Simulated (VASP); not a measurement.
A run of VASP 6.6.1:

The input run.py:

```python
from ase.calculators.vasp import Vasp
from ase.dft.bandgap import bandgap
from ase.io import read

atoms = read('InAgSe2.xyz')
calc = Vasp(
    directory='calc',
    xc='pbe',
    pp='PBE',
    setups='recommended',
    pp_version='54',
    prec='Accurate',
    encut=520,
    ediff=1e-07,
    ismear=0,
    sigma=0.05,
    lreal=False,
    lasph=True,
    nelm=100,
    algo='Normal',
    isif=2,
    lwave=False,
    lcharg=False,
    kpts=[6, 6, 6],
    gamma=True,
    nbands=46,
)
atoms.calc = calc

print('energy (eV):', atoms.get_potential_energy())
print('free energy (eV):', atoms.get_potential_energy(force_consistent=True))
print('forces (eV/A):')
print(atoms.get_forces())
print('stress (eV/A^3, Voigt):', atoms.get_stress())
print('Fermi level (eV):', calc.get_fermi_level())
gap, top, bottom = bandgap(calc)
print('band gap (eV):', gap, 'from (spin, k, band)', top, 'to', bottom)
```

Contents of InAgSe2.xyz:

```xyz
8
Lattice="-3.0450000000 3.0450000000 5.8350000000 3.0450000000 -3.0450000000 5.8350000000 3.0450000000 3.0450000000 -5.8350000000" Properties=species:S:1:pos:R:3 pbc="T T T"
In     3.0450000000      0.0000000000      2.9175000000
In     0.0000000000      0.0000000000      5.8350000000
Ag     0.0000000000      3.0450000000      2.9175000000
Ag     0.0000000000      0.0000000000      0.0000000000
Se     1.5225000000     -1.5225000000      4.3762500000
Se     1.5225000000      1.5225000000      7.2937500000
Se    -1.5225000000      1.5225000000      4.3762500000
Se     1.5225000000      1.5225000000      1.4587500000
```

Potentials or basis: VASP PAW PBE potentials, release 54 (In_d, Ag, Se).

Command:

```sh
$ python run.py
```

Hardware: 1 thread of AMD EPYC 9R45 96-Core Processor (Zen 5) (shared host).

Problem. Estimate the wall time of this run.

Solution. It took 4.5 min on 1 thread of AMD EPYC 9R45 96-Core Processor (Zen 5) (shared host), peak memory 0.53 GiB. Counts: scf iterations 16, k points 30.
